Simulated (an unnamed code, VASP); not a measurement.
This is a calculation of HfB2 for VASP 6.6.1.

Contents of INCAR:

```
SYSTEM = HfB2
  ALGO = Normal
  EDIFF = 1E-7
  ENCUT = 520
  GGA = PE
  ISIF = 2
  ISMEAR = -1
  LASPH = .TRUE.
  LCHARG = .FALSE.
  LREAL = .FALSE.
  LWAVE = .FALSE.
  NBANDS = 15
  NELM = 80
  PREC = Accurate
  SIGMA = 0.05
```

Contents of KPOINTS:

```
k-points
0
G
  10 10 8
  0 0 0
```

The input POSCAR:

```
HfB2
1.0
    3.0759003814      0.0000000000      0.0000000000
   -1.5379501907      2.6638078698      0.0000000000
    0.0000000000      0.0000000000      3.4089596583
Hf B
1 2
Direct
    0.0000000000      0.0000000000      0.0000000000
    0.6666666667      0.3333333333      0.5000000000
    0.3333333333      0.6666666667      0.5000000000
```

Potentials or basis: VASP PAW PBE potentials, release 64 (Hf_pv, B).

Launch:

```console
$ cat potpaw_PBE.64/Hf_pv/POTCAR potpaw_PBE.64/B/POTCAR > POTCAR
$ mpirun -np 1 vasp_std > vasp.out
```

Question: Set up the same calculation for the unnamed code. Potentials there: unnamed-code PAW.

Answer: As run (the cutoff follows the program's own potentials):

The input input.yaml:

```yaml
crystal:
  lattice:
    - [3.0759003814, 0.0, 0.0]
    - [-1.5379501907, 2.6638078698, 0.0]
    - [0.0, 0.0, 3.4089596583]
  atoms:
    - { symbol: Hf, position: [0.0, 0.0, 0.0] }
    - { symbol: B, position: [0.6666666667, 0.3333333333, 0.5] }
    - { symbol: B, position: [0.3333333333, 0.6666666667, 0.5] }
hamiltonian:
  xc: pbe
  pseudopotentials: { kind: paw }
kpoints:
  mp_grid: { grid: [10, 10, 8] }
scf:
  occupations: { method: fermi_dirac, width: 0.05 }
output:
  forces: true
  stress: true
  eigenvalues: true
```

Potentials or basis: unnamed-code PAW.

Launch:

```bash
$ dft run input.yaml --threads 1 --pin off --max-ram 3584MiB --backend cpu --events-out ev --progress --plain --runs-dir out
```

Both were run:

|  | VASP | unnamed code | unnamed code less VASP |
| --- | --- | --- | --- |
| gap on the k mesh at the Fermi level (eV) | none | none | - |
| pressure (GPa) | 19.0 | 19.2 | +0.18 |
| largest component of the traceless stress (GPa) | 0.63 | 0.97 | +0.340 |

A gap of «none» marks a metal or a gap that the smearing closes. The two sets of potentials don't hold the same shells in valence.

The runs have no spin-orbit coupling, so splittings on Hf are missing.

Cost of the runs:

|  | VASP | unnamed code |
| --- | --- | --- |
| wall time | not given | 2.1 s |
| run on | 1 core | 1 thread |
| processor | Intel Xeon Platinum 8488C (Sapphire Rapids) | Intel Xeon at 2.3 GHz |
| launch command | `mpirun -np 1 vasp_std > vasp.out` | `dft run input.yaml --threads 1 --pin off --max-ram 3584MiB --backend cpu --events-out ev --progress --plain --runs-dir out` |

Each time is that of a single run on a shared host, so it is rough. A run may also have computed things that aren't shown. The unnamed code was a development build. These times show the scale of the cost.
